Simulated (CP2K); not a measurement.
Crystal: HfS2.

```
CELL_PARAMETERS angstrom
3.63966 0.00000 0.00000
-1.81983 3.15204 0.00000
0.00000 0.00000 6.05556
ATOMIC_POSITIONS crystal
Hf 0.00000 0.00000 0.00000
S 0.33333 0.66667 0.23605
S 0.66667 0.33333 0.76395
```

The cell is a database's computed one.

Base run:

* Program: CP2K 2026.2
* Functional: PBE
* Potentials or basis: POTENTIAL_UZH Hf GTH-PBE-q12, S GTH-PBE-q6; TZVP-MOLOPT-PBE-GTH basis
* Density cutoff: 6123 eV
* k mesh: 8 × 8 × 5
* Occupations: fermi-dirac, width 0.05 eV
* Spin: no spin polarisation

Its results: band gap on the k mesh 1.27 eV, indirect (least direct gap 1.98 eV); pressure 0.8 GPa.

The run is repeated on the same cell with these changes: functional from PBE to PBEsol; eps_default from 1.0E-10 to 1.0E-9. What comes out?

Band gap on the k mesh 1.18 eV, indirect (least direct gap 1.89 eV); pressure -1.7 GPa.

Caveats: spin-orbit coupling is left out, which moves the levels of the heavy elements; this functional lacks dispersion, which binds the layers, so the pressure and a relaxed spacing across them are unreliable; the basis of atomic orbitals isn't converged, which shifts pressures, moduli and gaps; an odd mesh through Γ misses points on the zone boundary, where band edges often lie (some runs); the potentials were made for another functional, which shifts forces and pressure (some runs).

Wall time of the runs with 3 atoms in the input: PBEsol band structure, 23 s on 2 threads of Arm Neoverse V1; PBE single point, 25 s on one thread of Arm Neoverse V2. Launch command of the longer: `OMP_NUM_THREADS=1 cp2k.psmp -i hfs2_scf.inp -o hfs2_scf.out`. This isn't a like-for-like benchmark. The hosts were shared with other jobs.
